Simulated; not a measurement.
# AgI (Iodargyrite): the effect of functional

The system is AgI (Iodargyrite).

```
I Ag
1.0
     4.59000    0.00000    0.00000
    -2.29500    3.97506    0.00000
     0.00000    0.00000    7.52000
I Ag
2 2
Direct
  0.33333 0.66667 0.50000
  0.66667 0.33333 0.00000
  0.33333 0.66667 0.13000
  0.66667 0.33333 0.63000
```

Alike in all runs:

```yaml
Program: an electronic-structure code
Task: band structure
Potentials_or_basis: all-electron LAPW, scalar-relativistic
Cutoff: 236 eV (chosen from the basis error)
Basis_error_allowed: 0.002 eV/atom
k_mesh: 7 × 7 × 4
Occupations: fermi-dirac, width 0.05 eV
Spin: no spin polarisation
```

```csv
functional,gap on the mesh (eV),pressure (GPa)
PBE,?,?
LDA,1.09,-2.4
PBEsol,1.24,-0.7
```

Problem. What does the run with functional PBE give?

Solution. gap on the mesh 1.38 eV; pressure 1.8 GPa.

Caveats: spin-orbit coupling is left out, which moves the levels of the heavy elements.

Wall time of the runs with 4 atoms in the input: LDA band structure, 46 s; PBEsol band structure, 48 s; PBE band structure, 48 s. They ran on 2 threads of Arm Neoverse V2. This isn't a like-for-like benchmark. The hosts were shared, and the program was a development build.
